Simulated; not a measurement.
**Electric field gradients in ZrO2**

The cell is a Materials Project structure (computed, not necessarily an observed phase), atoms as given.

Space group Pnma (No. 62); a = 20.0840, b = 3.2868, c = 5.0483 Å.

| site | Wyckoff | site symmetry | x | y | z |
| --- | --- | --- | --- | --- | --- |
| Zr1 | 4c | .m. | 0.5694 | 0.2500 | 0.0749 |
| Zr2 | 4c | .m. | 0.6894 | 0.7500 | 0.5758 |
| O9 | 4c | .m. | 0.5125 | 0.7500 | 0.2072 |
| O10 | 4c | .m. | 0.6380 | 0.2500 | 0.3929 |
| O11 | 4c | .m. | 0.6191 | 0.7500 | 0.8840 |
| O12 | 4c | .m. | 0.7607 | 0.7500 | 0.2561 |

One atom of each set is listed.

Level of theory: DFT, PBE, plane waves and PAW (field gradients read without the response of the frozen cores, which leaves them typically 4 to 6 % off), scalar-relativistic, 420 eV cutoff, Γ-centred 2×7×5 k-points, Fermi–Dirac smearing 0.02 eV.

C_Q = eQV_zz/h, which is 24.18 MHz for Q = 1 b and V_zz = 10²¹ V/m²; η = (V_xx − V_yy)/V_zz.

91Zr: I = 5/2, Q = -176.0 mb; 17O: I = 5/2, Q = -25.58 mb. Q values from Pyykkö, Mol. Phys. 116, 1328 (2018).

**Question.** Which values are expected at the nuclei?

**Answer.** 

```json
{"site": "Zr1", "atoms": "4", "first shell": "6 O at 2.11–2.18 Å", "V_xx, V_yy, V_zz (10²¹ V/m²)": "-0.94, -7.20, 8.14", "η": "0.77", "C_Q (MHz)": "-34.6"}
{"site": "Zr2", "atoms": "4", "first shell": "6 O at 2.10–2.16 Å", "V_xx, V_yy, V_zz (10²¹ V/m²)": "-1.54, -4.69, 6.23", "η": "0.50", "C_Q (MHz)": "-26.5"}
{"site": "O9", "atoms": "4", "first shell": "3 Zr at 2.11–2.18 Å", "V_xx, V_yy, V_zz (10²¹ V/m²)": "-0.15, -0.46, 0.60", "η": "0.51", "C_Q (MHz)": "-0.374"}
{"site": "O10", "atoms": "4", "first shell": "3 Zr at 2.11–2.15 Å", "V_xx, V_yy, V_zz (10²¹ V/m²)": "0.73, 1.18, -1.91", "η": "0.24", "C_Q (MHz)": "1.18"}
{"site": "O11", "atoms": "4", "first shell": "3 Zr at 2.10–2.15 Å", "V_xx, V_yy, V_zz (10²¹ V/m²)": "0.57, 0.62, -1.19", "η": "0.04", "C_Q (MHz)": "0.734"}
{"site": "O12", "atoms": "4", "first shell": "3 Zr at 2.13–2.16 Å", "V_xx, V_yy, V_zz (10²¹ V/m²)": "0.24, 1.49, -1.74", "η": "0.72", "C_Q (MHz)": "1.07"}
```

At O10, O11 and O12 V_zz stands upright on the plane through its three neighbours (within 8°) in each case.

At this cell the principal stresses reach 5 GPa in size with PBE, which can matter for small gradients. The largest force is 0.4 eV/Å, so the atoms aren't at the calculated equilibrium and relaxing them would move these values. Without spin–orbit coupling (the program notes it for Zr) the gradients can shift by some per cent, and by up to a factor of two, as the program warns.

The run took 27 s of wall time (27 s of CPU time) and 1.1 GiB at its peak, on 1 thread of AMD EPYC 9R45 (Zen 5) (x86_64; 16 cores open to the job, memory cap 3.0 GiB, no GPU), a shared host with a load of 0.2 a core.
